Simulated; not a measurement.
## Y3Sn: a fit and a missing row

Y3Sn, P6_3/mmc, a = 6.852 Å, c = 5.578 Å. The structure is a Materials Project entry; whether it is the stable form wasn't checked. The program: PBE, PAW, 420 eV, Γ-centred 6×6×6 mesh on 8 atoms, Gaussian smearing 0.10 eV; no spin polarisation. Shape and atoms are relaxed at each volume; pressure is positive in compression.

| V (Å³/atom) | P (GPa) |
| --- | --- |
| 24.948 | 8.57 |
| 25.798 | 5.93 |
| 26.649 | 3.65 |
| 27.499 | 1.68 |
| 28.350 | 0.00 |
| 29.200 | ? |
| 30.051 | -2.68 |
| 31.185 | -4.04 |

Question: Take V0 = 28.350 Å³/atom, fit the third-order Birch–Murnaghan form to the other rows, and predict the missing pressure.

Answer: With the Eulerian strain f = ½[(V0/V)^(2/3) − 1] and y = P/[3f(1 + 2f)^(5/2)], the form is the line y = B0 + 1.5 B0 (B0′ − 4) f. Rows (f, y): 0.04448, 51.9; 0.03245, 52.1; 0.02106, 52.1; 0.01026, 51.9; -0.01905, 51.7; -0.03078, 51.3. Means f = 0.009737, y = 51.833; Σ(Δf)² = 0.004322, ΣΔfΔy = 0.03687; the slope is their ratio. y = 51.75 + 8.532 f GPa, so B0 = 51.8 GPa and B0′ = 4 + 2 × (8.532)/(3 × 51.75) = 4.11. At V = 29.200, f = -0.00975, y = 51.67 and P = -1.44 GPa. The run gave -1.44 GPa, the same to the digits shown.

Cost: 8 runs of about 9.8 core-minutes in all, on Arm Neoverse V1 (shared hosts).